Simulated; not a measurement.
# TiPd (Pm-3m): notebook

The runs below take TiPd through relaxation of cell and atoms, with PBEsol.

Program: an electronic-structure code. These are calculated values, not measurements. Logs are shortened: lines on timing, memory, paths and dates and some standing lists are left out, and cuts for length are marked.

### 1 Starting point

Symmetry: Pm-3m, No. 221, cubic system. The conventional cell has a = 3.180 Å, b = 3.180 Å, c = 3.180 Å, α = 90.00°, β = 90.00°, γ = 90.00°. Pd (site symmetry m-3m) is surrounded by 8 Ti at 2.75 Å. Ti (site symmetry m-3m) is surrounded by 8 Pd at 2.75 Å.

### 2 Relaxation of cell and atoms, PBEsol, target pressure 10 GPa, at which the enthalpy is minimised

input.yaml

```yaml
crystal:
  lattice:
    - [3.18, 0.0, 0.0]
    - [0.0, 3.18, 0.0]
    - [0.0, 0.0, 3.18]
  atoms:
    - { symbol: Pd, position: [0.0, 0.0, 0.0] }
    - { symbol: Ti, position: [0.5, 0.5, 0.5] }
kpoints:
  mp_grid: { grid: [8, 8, 8] }
scf:
  occupations: { method: fermi_dirac, width: 0.05 }
hamiltonian:
  xc: pbesol
  pseudopotentials: { kind: all_electron, lapw: { basis_error: 0.001 } }
output:
  forces: true
  stress: true
relax:
  f_tol: 0.01
  max_steps: 60
  cell: { p_target: 10 }
```

Potentials or basis: all-electron LAPW, scalar-relativistic.

The run is started by

```bash
$ dft run input.yaml --threads 1 --pin off --max-ram 3072MiB --backend cpu --events-out ev --progress --plain --runs-dir out
```

What it wrote:

```text
Warning: RAYON_NUM_THREADS=1 ignored (pool sized by the plan → 1); use --threads N
The last accepted step is kept in <dir> (removed where the run ends without a failure and the disk answers)
LAPW: plane waves up to 8.404 Å⁻¹, error target 1.0e-3 eV per atom; small_component_spin mean_spin; Ti in spheres of 1.301 Å, 12 of its electrons in bands, Dirac shells []; Pd in spheres of 1.370 Å, 28 of its electrons in bands, Dirac shells [] (how accurate: hamiltonian.pseudopotentials.lapw.basis_error, Limitations)
Engine: dft, aarch64-unknown-linux-gnu
Pseudopotentials: kind: all_electron
Pseudopotential: Pd, LAPW, valence charge 28, lapw/all_electron/scalar/gaussian/Pd, Koelling and Harmon's equation, gaussian nucleus
Pseudopotential: Ti, LAPW, valence charge 12, lapw/all_electron/scalar/gaussian/Ti, Koelling and Harmon's equation, gaussian nucleus
Functional definition: PBEsol
  exchange = pbesol_x
  correlation = pbesol_c
Crystal: 2 atoms, lattice volume = 32.157 Å³
Basis set: ecut = 269.0788828081905 eV, 341 PW (Γ), exchange–correlation at level 2
Bands: 24, of which v1, the nominal top of the filled ones, is band 20 counted from 1 (19 counted from 0)
Symmetry: 48 space group operations
Space group: Pm-3m (ITA 221), of the structure as read, at distance tolerance 3.2e-5 Å
k-points: 35 of 512
Non-local potential: Pd, projectors of the file, none
Non-local potential: Ti, projectors of the file, none
Initial density: superposition of atomic densities (chi_scale 0.1, normalization cell, long waves kept (reshape's long-wave potential 0.00 eV rms))
Initial wavefunctions: plane waves of lowest kinetic energy (no species holds an atomic orbital)
Functional: x = pbesol(κ = 0.804, μ = 0.12345679012345678), c = pbesol(β = 0.046)
iter 1 solved again at ethr=5.50e-2 eV; its pass at ethr=1.00e-1 eV (dr2=2.20e1 eV) is discarded
SCF iter   1: F=—  HF=-160454.135398 eV  |F-HF|=—  |Δ(HF+E_count)|=         —  Δρ=1.93e-1  dr2=2.20e1  ethr=5.50e-2  ⟨swp⟩=2.0  Hψ=5441  notcnv=0
preconditioner: auto → Kerker (q_TF=auto, 2.829 Å⁻¹)  [metal: Δε(μ)=0.031 eV  Ē_g=3.829 eV  σ=0.050 eV  W_gap=0.15  n_scr=18 (ndim 8)  ℏωp=24.5 eV  f_vac=0.000  D(μ)=5.65/eV (n_scr^D=92)]
SCF iter   2: F=—  HF=-160471.080750 eV  |F-HF|=—  |Δ(HF+E_count)|=    1.69e1  Δρ=1.57e-1  dr2=1.46e1  ethr=5.50e-2  ⟨swp⟩=2.9  Hψ=2540  notcnv=0
preconditioner: auto → Resta (q_TF=auto, 2.829 Å⁻¹)  ε∞=3.7  [insulator: Δε(μ)=0.272 eV  Ē_g=17.841 eV  σ=0.050 eV  W_gap=0.88  n_scr=18 (ndim 8)  ℏωp=29.3 eV  f_vac=0.000  D(μ)=0.34/eV (n_scr^D=0)  ε∞_Penn≈3.7]
SCF iter   3: F=—  HF=-160453.504603 eV  |F-HF|=—  |Δ(HF+E_count)|=    1.76e1  Δρ=9.82e-2  dr2=5.85e0  ethr=3.64e-2  ⟨swp⟩=2.1  Hψ=2491  notcnv=0
iter 4 solved again at ethr=1.95e-4 eV; its pass at ethr=1.46e-2 eV (dr2=7.79e-2 eV) is discarded
SCF iter   4: F=—  HF=-160449.163493 eV  |F-HF|=—  |Δ(HF+E_count)|=    4.34e0  Δρ=1.21e-2  dr2=7.80e-2  ethr=1.95e-4  ⟨swp⟩=2.2  Hψ=4363  notcnv=0
SCF iter   5: F=—  HF=-160449.005677 eV  |F-HF|=—  |Δ(HF+E_count)|=   1.58e-1  Δρ=5.81e-3  dr2=1.24e-2  ethr=1.95e-4  ⟨swp⟩=2.8  Hψ=2706  notcnv=0
SCF iter   6: F=—  HF=-160449.002161 eV  |F-HF|=—  |Δ(HF+E_count)|=   3.52e-3  Δρ=2.04e-3  dr2=2.43e-3  ethr=3.10e-5  ⟨swp⟩=2.0  Hψ=2555  notcnv=0
SCF iter   7: F=—  HF=-160449.001506 eV  |F-HF|=—  |Δ(HF+E_count)|=   6.55e-4  Δρ=1.29e-3  dr2=9.92e-4  ethr=6.08e-6  ⟨swp⟩=2.0  Hψ=2553  notcnv=0
SCF iter   8: F=—  HF=-160449.001263 eV  |F-HF|=—  |Δ(HF+E_count)|=   2.43e-4  Δρ=1.85e-4  dr2=2.24e-5  ethr=2.48e-6  ⟨swp⟩=2.0  Hψ=2555  notcnv=0
SCF iter   9: F=—  HF=-160449.001267 eV  |F-HF|=—  |Δ(HF+E_count)|=   3.78e-6  Δρ=2.14e-4  dr2=2.95e-5  ethr=5.61e-8  ⟨swp⟩=2.0  Hψ=2553  notcnv=0
SCF iter  10: F=—  HF=-160449.001259 eV  |F-HF|=—  |Δ(HF+E_count)|=   8.48e-6  Δρ=3.38e-5  dr2=7.48e-7  ethr=5.61e-8  ⟨swp⟩=2.0  Hψ=2554  notcnv=0
SCF iter  11: F=-160449.001258 eV  HF=-160449.001258 eV  |F-HF|=3.99e-9  |Δ(HF+E_count)|=   1.95e-7  Δρ=1.61e-6  dr2=5.55e-10  ethr=1.87e-9  ⟨swp⟩=2.1  Hψ=2555  notcnv=0
SCF 1 converged in 11 iterations: F = -160449.001258 eV  dr2 = 5.55e-10
relax step   1: F+E_penalty+E_count = -160449.00125848 eV  Δ(F+E_penalty+E_count) = +0.000e0 eV  max|allowed force component| = 2.695e-30 eV/Å  Δτ_max = 0.0000 Å  P = -6.871 GPa  Ω = 32.157 Å³  (11 SCF iters, accepted)
Crystal: 2 atoms, lattice volume = 27.680 Å³
Basis set: ecut = 297.3652915318939 eV, 341 PW (Γ), exchange–correlation at level 2
Initial density: handed on by an earlier stage of this run
Initial wavefunctions: those handed on with the density
iter 1 solved again at ethr=2.93e-4 eV; its pass at ethr=1.00e-1 eV (dr2=1.17e-1 eV) is discarded
SCF iter   1: F=—  HF=-160448.870940 eV  |F-HF|=—  |Δ(HF+E_count)|=         —  Δρ=1.52e-2  dr2=1.17e-1  ethr=2.93e-4  ⟨swp⟩=2.2  Hψ=4314  notcnv=0
preconditioner: auto → none  [metal: Δε(μ)=0.043 eV  Ē_g=5.161 eV  σ=0.050 eV  W_gap=0.21  n_scr=6 (ndim 8)  ℏωp=26.4 eV  f_vac=0.000  D(μ)=4.00/eV (n_scr^D=80)]
SCF iter   2: F=—  HF=-160448.974692 eV  |F-HF|=—  |Δ(HF+E_count)|=   1.04e-1  Δρ=2.50e-2  dr2=3.12e-1  ethr=2.92e-4  ⟨swp⟩=3.0  Hψ=2544  notcnv=0  recentre
iter 3 solved again at ethr=2.54e-5 eV; its pass at ethr=2.92e-4 eV (dr2=1.02e-2 eV) is discarded
SCF iter   3: F=—  HF=-160448.837370 eV  |F-HF|=—  |Δ(HF+E_count)|=   1.37e-1  Δρ=4.55e-3  dr2=1.02e-2  ethr=2.54e-5  ⟨swp⟩=2.0  Hψ=4232  notcnv=0
SCF iter   4: F=—  HF=-160448.834887 eV  |F-HF|=—  |Δ(HF+E_count)|=   2.48e-3  Δρ=1.13e-3  dr2=5.13e-4  ethr=2.54e-5  ⟨swp⟩=2.0  Hψ=2371  notcnv=0
SCF iter   5: F=—  HF=-160448.834748 eV  |F-HF|=—  |Δ(HF+E_count)|=   1.39e-4  Δρ=1.26e-4  dr2=5.72e-6  ethr=1.28e-6  ⟨swp⟩=2.0  Hψ=2544  notcnv=0
SCF iter   6: F=—  HF=-160448.834747 eV  |F-HF|=—  |Δ(HF+E_count)|=   1.64e-6  Δρ=2.57e-5  dr2=1.16e-7  ethr=1.43e-8  ⟨swp⟩=2.1  Hψ=2546  notcnv=0
SCF iter   7: F=-160448.834747 eV  HF=-160448.834747 eV  |F-HF|=1.60e-9  |Δ(HF+E_count)|=   3.46e-9  Δρ=2.59e-6  dr2=2.00e-9  ethr=2.91e-10  ⟨swp⟩=2.1  Hψ=2549  notcnv=0
SCF 2 converged in 7 iterations: F = -160448.834747 eV  dr2 = 2.00e-9
relax step   2: F+E_penalty+E_count = -160448.83474684 eV  Δ(F+E_penalty+E_count) = +1.665e-1 eV  max|allowed force component| = 7.889e-31 eV/Å  Δτ_max = 0.0000 Å  P = +22.681 GPa  Ω = 27.680 Å³  (7 SCF iters, accepted)
Crystal: 2 atoms, lattice volume = 29.439 Å³
Basis set: ecut = 285.4007508391945 eV, 341 PW (Γ), exchange–correlation at level 2
iter 1 solved again at ethr=4.81e-5 eV; its pass at ethr=1.00e-1 eV (dr2=1.92e-2 eV) is discarded
SCF iter   1: F=—  HF=-160449.006576 eV  |F-HF|=—  |Δ(HF+E_count)|=         —  Δρ=5.86e-3  dr2=1.92e-2  ethr=4.81e-5  ⟨swp⟩=2.6  Hψ=4185  notcnv=0
preconditioner: auto → none  [metal: Δε(μ)=0.023 eV  Ē_g=5.100 eV  σ=0.050 eV  W_gap=0.12  n_scr=6 (ndim 8)  ℏωp=25.6 eV  f_vac=0.000  D(μ)=3.36/eV (n_scr^D=32)]
[... 21 lines left out ...]
Basis set: ecut = 287.0193761272317 eV, 341 PW (Γ), exchange–correlation at level 2
iter 1 solved again at ethr=6.63e-9 eV; its pass at ethr=1.00e-1 eV (dr2=2.65e-6 eV) is discarded
SCF iter   1: F=—  HF=-160448.986069 eV  |F-HF|=—  |Δ(HF+E_count)|=         —  Δρ=6.39e-5  dr2=2.23e-6  ethr=6.63e-9  ⟨swp⟩=3.9  Hψ=4250  notcnv=0
preconditioner: auto → none  [metal: Δε(μ)=0.074 eV  Ē_g=5.050 eV  σ=0.050 eV  W_gap=0.32  n_scr=6 (ndim 8)  ℏωp=25.7 eV  f_vac=0.000  D(μ)=3.59/eV (n_scr^D=56)]
SCF iter   2: F=—  HF=-160448.986071 eV  |F-HF|=—  |Δ(HF+E_count)|=   2.49e-6  Δρ=1.17e-4  dr2=7.51e-6  ethr=5.58e-9  ⟨swp⟩=2.9  Hψ=2601  notcnv=0
SCF iter   3: F=—  HF=-160448.986069 eV  |F-HF|=—  |Δ(HF+E_count)|=   2.84e-6  Δρ=2.47e-5  dr2=2.99e-7  ethr=5.58e-9  ⟨swp⟩=2.1  Hψ=2551  notcnv=0
iter 4 solved again at ethr=4.24e-11 eV; its pass at ethr=7.46e-10 eV (dr2=1.70e-8 eV) is discarded
SCF iter   4: F=-160448.986068 eV  HF=-160448.986068 eV  |F-HF|=1.35e-8  |Δ(HF+E_count)|=   8.53e-8  Δρ=6.17e-6  dr2=1.69e-8  ethr=4.24e-11  ⟨swp⟩=2.0  Hψ=4289  notcnv=0
SCF 5 converged in 4 iterations: F = -160448.986068 eV  dr2 = 1.69e-8
relax step   5: F+E_penalty+E_count = -160448.98606843 eV  Δ(F+E_penalty+E_count) = +1.218e-3 eV  max|allowed force component| = 1.118e-30 eV/Å  Δτ_max = 0.0000 Å  P = +9.997 GPa  Ω = 29.190 Å³  (4 SCF iters, accepted)
iter 1 solved again at ethr=5.55e-11 eV; its pass at ethr=1.00e-1 eV (dr2=2.22e-8 eV) is discarded
SCF iter   1: F=—  HF=-160448.986069 eV  |F-HF|=—  |Δ(HF+E_count)|=         —  Δρ=6.17e-6  dr2=1.70e-8  ethr=5.55e-11  ⟨swp⟩=3.3  Hψ=4105  notcnv=0
preconditioner: auto → none  [metal: Δε(μ)=0.074 eV  Ē_g=5.051 eV  σ=0.050 eV  W_gap=0.32  n_scr=6 (ndim 8)  ℏωp=25.7 eV  f_vac=0.000  D(μ)=3.59/eV (n_scr^D=56)]
SCF iter   2: F=-160448.986069 eV  HF=-160448.986069 eV  |F-HF|=8.36e-8  |Δ(HF+E_count)|=   2.78e-7  Δρ=6.79e-6  dr2=2.49e-8  ethr=4.25e-11  ⟨swp⟩=3.0  Hψ=2648  notcnv=0
SCF 6 converged in 2 iterations: F = -160448.986069 eV  dr2 = 2.49e-8
relax step   6: F+E_penalty+E_count = -160448.98606888 eV  Δ(F+E_penalty+E_count) = -4.482e-7 eV  max|allowed force component| = 6.574e-31 eV/Å  Δτ_max = 0.0000 Å  P = +10.000 GPa  Ω = 29.190 Å³  stress off target by 4.87e-4 GPa  SCF on the basis re-selected at this cell (its energy is not comparable with the rows above)  (2 SCF iters)
basis re-selected at this cell: Δ(F+E_penalty+E_count) = -4.482e-7 eV, ΔP = +0.002 GPa vs the last step (what re-selecting the basis moved, after the strain that the cell walked since its last selection, with what the two solves' SCF thresholds leave and, on support functions, any second-order correction that the steps lacked; it is no measure of the basis error at this ecutwfc). This SCF's stress stands 4.87e-4 GPa from its target on what of the cell is left free (relax.cell.stress_tol is 5.00e-2 GPa) and its largest allowed force component is 6.57e-31 eV/Å (relax.f_tol is 1.00e-2 eV/Å): within both
SCF converged after 2 iterations
Free energy (F): -160448.986069 eV
Harris-Foulkes:  -160448.986069 eV  (|F-HF|=8.36e-8)
Internal energy: -160448.957595 eV  (E = F + TS)
E sigma→0 (E₀):  -160448.971832 eV
Entropy (-TS):   -0.028474 eV (-14.237 meV/atom)
Fermi energy:    20.016018 eV
--- Per-component energies (eV) ---
  E_band       = -3298.973511
  E_kinetic    = 166651.351347
  E_xc         = -4978.500376
  E_electrostatic = -322121.808566  (all electrons and nuclei)
  E_smearing   = -0.028474  (= −TS)
  E_closure    = 0.000000  (closes the sum)
  E_atoms      = -160436.402818  (free atoms, spherical and without spin; not in F)
  Σ components = -160448.986069   (vs F -160448.986069, Δ=0.00e0)
  Basis errors (estimates in eV, not in F): energy 2.4e-4 per atom: plane waves 2.0e-4 (1.1e-4 summed), levels above the bands 2.6e-18, relativity 2.1e-8, radial functions 4.2e-5, core shells 1.3e-6; eigenvalues (radial functions only) 1.0e-6; not estimated: angular momenta, meshes, grids; target (lapw.basis_error) 1.0e-3; muffin-tin radii Ti 1.260 Å, Pd 1.327 Å
--- Forces (eV/Å), atoms counted from 1 ---
  atom   1  Pd    -0.00000000     0.00000000     0.00000000
  atom   2  Ti    -0.00000000     0.00000000     0.00000000
  max |Σ_I F_I| component: 2.10e-30 eV/Å
--- Stress (GPa, compression-positive) ---
        9.999513       0.000000      -0.000000
        0.000000       9.999513      -0.000000
       -0.000000      -0.000000       9.999513
  P = ⅓ Tr σ = 9.9995 GPa (99.995 kbar)
--- Relaxed structure (5 steps of the walk, 5 accepted, 1 SCFs on fresh bases) ---
  F+E_penalty+E_count = -160448.98606888 eV   max|allowed force component| = 6.574e-31 eV/Å   (the final SCF, on the basis selected at the relaxed cell)
  cell:  # Å, volume = 29.1900 Å³
    - [3.079011562951283, -6.219148778750449e-34, 1.2859594732835607e-33]
    - [-6.861125426879526e-34, 3.079011562951283, 2.5679065925163143e-34]
    - [7.723781547802978e-34, 2.5679065925163143e-34, 3.079011562951283]
  atoms:
    - { symbol: Pd, position: [7.442095373464131e-38, -1.261746556857681e-36, -2.8688795211052497e-49] }
    - { symbol: Ti, position: [0.5, 0.5, 0.5] }
```

Run time: 40 s. Hardware: 1 thread of Arm Neoverse V1, shared host; peak memory 0.32 GiB.

Results:

| Property | Result |
| --- | --- |
| Free energy | -160448.9861 eV |
| Relaxed volume | 14.59 Å³/atom |
| Relaxed cell | a = 3.079 Å, b = 3.079 Å, c = 3.079 Å, α = 90.00°, β = 90.00°, γ = 90.00° |
| Space group after relaxing (to 0.05 Å) | Pm-3m (No. 221) |
| Energy change on relaxing (the enthalpy is what falls) | +7.6 meV/atom |
| Ionic steps | 6 |
| Pressure after relaxing | 10.0 GPa |

Step by step:
| step | energy change (eV) | largest force (eV/Å) | volume (Å³) |
| --- | --- | --- | --- |
| 1 | 0.0000 | 0.0000 | 32.16 |
| 2 | 0.1665 | 0.0000 | 27.68 |
| 3 | 0.0011 | 0.0000 | 29.44 |
| 4 | 0.0140 | 0.0000 | 29.21 |
| 5 | 0.0152 | 0.0000 | 29.19 |
| 6 | 0.0152 | 0.0000 | 29.19 |

Final structure:
```
Pd Ti
1.0
     3.07901    0.00000    0.00000
     0.00000    3.07901    0.00000
     0.00000    0.00000    3.07901
Pd Ti
1 1
Direct
  0.00000 0.00000 0.00000
  0.50000 0.50000 0.50000
```

### 3 Relaxation of cell and atoms, PBEsol, target pressure 20 GPa, at which the enthalpy is minimised

input.yaml, as its differences from that of step 2:

```diff
@@ -21,2 +21,2 @@
   max_steps: 60
-  cell: { p_target: 10 }
+  cell: { p_target: 20 }
```

Potentials or basis: all-electron LAPW, scalar-relativistic.

The run is started by

```bash
$ dft run input.yaml --threads 1 --pin off --max-ram 3072MiB --backend cpu --events-out ev --progress --plain --runs-dir out
```

It took 34 s on 1 thread of Arm Neoverse V1, shared host; peak memory 0.32 GiB.

The run converged. Its results:

```yaml
Free_energy: -160448.8731 eV
Relaxed_volume: 13.98 Å³/atom
Relaxed_cell: a = 3.035 Å, b = 3.035 Å, c = 3.035 Å, α = 90.00°, β = 90.00°, γ = 90.00°
Space_group_after_relaxing_to_0.05_Å: Pm-3m (No. 221)
Energy_change_on_relaxing_the_enthalpy_is_what_falls: +64.1 meV/atom
Ionic_steps: 5
Pressure_after_relaxing: 20.0 GPa
```

Step by step:
```
step  energy change (eV)  largest force (eV/Å)  volume (Å³)
   1              0.0000                0.0000        32.16
   2              0.1665                0.0000        27.68
   3              0.1201                0.0000        28.03
   4              0.1282                0.0000        27.97
   5              0.1282                0.0000        27.97
```

Final structure:
```
Pd Ti
1.0
     3.03543    0.00000    0.00000
     0.00000    3.03543    0.00000
     0.00000    0.00000    3.03543
Pd Ti
1 1
Direct
  0.00000 0.00000 0.00000
  0.50000 0.50000 0.50000
```

### 4 Relaxation of cell and atoms, PBEsol, target pressure 30 GPa, at which the enthalpy is minimised

input.yaml, as its differences from that of step 3:

```diff
@@ -21,2 +21,2 @@
   max_steps: 60
-  cell: { p_target: 20 }
+  cell: { p_target: 30 }
```

The run is started by

```bash
$ dft run input.yaml --threads 1 --pin off --max-ram 3072MiB --backend cpu --events-out ev --progress --plain --runs-dir out
```

It took 40 s on 1 thread of Arm Neoverse V1, shared host; peak memory 0.32 GiB.

Results (log left out):

| Property | Result |
| --- | --- |
| Free energy | -160448.7173 eV |
| Relaxed volume | 13.48 Å³/atom |
| Relaxed cell | a = 2.999 Å, b = 2.999 Å, c = 2.999 Å, α = 90.00°, β = 90.00°, γ = 90.00° |
| Space group after relaxing (to 0.05 Å) | Pm-3m (No. 221) |
| Energy change on relaxing (the enthalpy is what falls) | +142.0 meV/atom |
| Ionic steps | 6 |
| Pressure after relaxing | 30.0 GPa |

Step by step:
```csv
step,energy change (eV),largest force (eV/Å),volume (Å³)
1,0.0000,0.0000,32.16
2,0.1665,0.0000,27.68
3,0.3238,0.0000,26.76
4,0.2825,0.0000,26.97
5,0.2839,0.0000,26.96
6,0.2839,0.0000,26.96
```

Final structure:
```yaml
crystal:
  lattice:
    - [2.99865, 0.00000, 0.00000]
    - [0.00000, 2.99865, 0.00000]
    - [0.00000, 0.00000, 2.99865]
  atoms:
    - { symbol: Pd, position: [0.00000, 0.00000, 0.00000] }
    - { symbol: Ti, position: [0.50000, 0.50000, 0.50000] }
```

Caveat: the volume moved by over 15 %.

### 5 The runs side by side

| cell | pressure (GPa) |
| --- | --- |
| relaxed to 10 GPa | 10.0 |
| relaxed to 20 GPa | 20.0 |
| relaxed to 30 GPa | 30.0 |

Alike in all rows: task relaxation of cell and atoms; level PBEsol; potentials or basis all-electron LAPW, scalar-relativistic; no spin polarisation; k mesh 8 × 8 × 8; smearing fermi-dirac 0.05 eV; basis error allowed 0.001 eV/atom.

Caveats: the volume moved by over 15 % (some runs).

Compare energies only between runs with the same functional and basis.
